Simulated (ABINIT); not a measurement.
Crystal: TePt.

```
Pt Te
1.0
     1.98157    1.14406    6.66103
    -1.98157    1.14406    6.66103
     0.00000   -2.28812    6.66103
Pt Te
2 2
Direct
  0.12967 0.12967 0.12967
  0.87033 0.87033 0.87033
  0.40200 0.40200 0.40200
  0.59800 0.59800 0.59800
```

Base run:

* Program: ABINIT 10.8.3 (patched build)
* Functional: PBEsol
* Potentials or basis: JTH PAW PBE v2.0
* Cutoff: 517 eV
* k mesh: 8 × 8 × 8
* Occupations: fermi-dirac, width 0.05 eV
* Spin: no spin polarisation

Its results: band gap on the k mesh none (metal or under the smearing width); pressure 1.4 GPa; largest force 0.426 eV/Å.

Q: The run is repeated on the same cell with these changes: functional from PBEsol to AM05. What comes out?

A: Band gap on the k mesh none (metal or under the smearing width); pressure 1.0 GPa; largest force 0.434 eV/Å.

Caveats: the PAW data sets were made with another functional, which shifts forces and pressure a little; spin-orbit coupling is left out, which moves the levels of the heavy elements.

Wall time of the runs with 4 atoms in the input: AM05 band structure, 3.7 min; PBEsol band structure, 3.8 min. They ran on one thread of AMD EPYC 9R45 (Zen 5). Launch command: `abinit run.abi > log 2>&1`. This isn't a like-for-like benchmark. The hosts were shared with other jobs, which can slow a run.
